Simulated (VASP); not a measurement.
The system is ZnPt.

```xyz
2
Lattice="2.8640 0.0000 0.0000 0.0000 2.8640 0.0000 0.0000 0.0000 3.5100" Properties=species:S:1:pos:R:3 pbc="T T T"
Zn    1.4320    1.4320    1.7550
Pt    0.0000    0.0000    0.0000
```

| Item | Value |
| --- | --- |
| Program | VASP 6.6.1 |
| Task | relaxation of cell and atoms |
| Functional | LDA |
| Potentials or basis | VASP PAW LDA potentials, release 64 (Zn, Pt) |
| Cutoff | 600 eV |
| k mesh | 14 × 14 × 10 |
| Occupations | methfessel-paxton, width 0.1 eV |
| Spin | no spin polarisation |

At the start: pressure -10.1 GPa; volume 14.40 Å³/atom.

Problem. How do energy, volume and symmetry change on relaxing?

Solution. Over 8 steps the energy falls by 23.7 meV/atom and the volume is 13.67 Å³/atom (-5.0 %); space group P4/mmm (No. 123, to 0.05 Å).

Step by step:
| step | energy change (eV) | largest force (eV/Å) | pressure (GPa) | volume (Å³) |
| --- | --- | --- | --- | --- |
| 1 | 0.0000 | 0.0000 | -10.06 | 28.79 |
| 2 | 0.0919 | 0.0000 | 22.32 | 25.19 |
| 3 | -0.0472 | 0.0000 | -0.35 | 27.39 |
| 4 | -0.0473 | 0.0000 | -0.08 | 27.35 |
| 5 | -0.0472 | 0.0000 | 0.16 | 27.32 |
| 6 | -0.0473 | 0.0000 | -0.17 | 27.37 |
| 7 | -0.0473 | 0.0000 | -0.09 | 27.36 |
| 8 | -0.0473 | 0.0000 | -0.01 | 27.35 |

Final structure:
```cif
data_structure
_symmetry_space_group_name_H-M 'P 1'
_symmetry_Int_Tables_number 1
_cell_length_a 2.8169
_cell_length_b 2.8169
_cell_length_c 3.4466
_cell_angle_alpha 90.000
_cell_angle_beta 90.000
_cell_angle_gamma 90.000
_cell_volume 27.35
loop_
_atom_site_label
_atom_site_type_symbol
_atom_site_fract_x
_atom_site_fract_y
_atom_site_fract_z
_atom_site_occupancy
Zn1 Zn 0.50000 0.50000 0.50000 1
Pt1 Pt 0.00000 0.00000 0.00000 1
```

Cost: the LDA cell relaxation behind this (2 atoms in its input) took 3.1 min of wall time on one MPI rank of AMD EPYC 9R45 (Zen 5). Command: `mpirun -np 1 vasp_std > vasp.out`. The host was shared with other jobs.
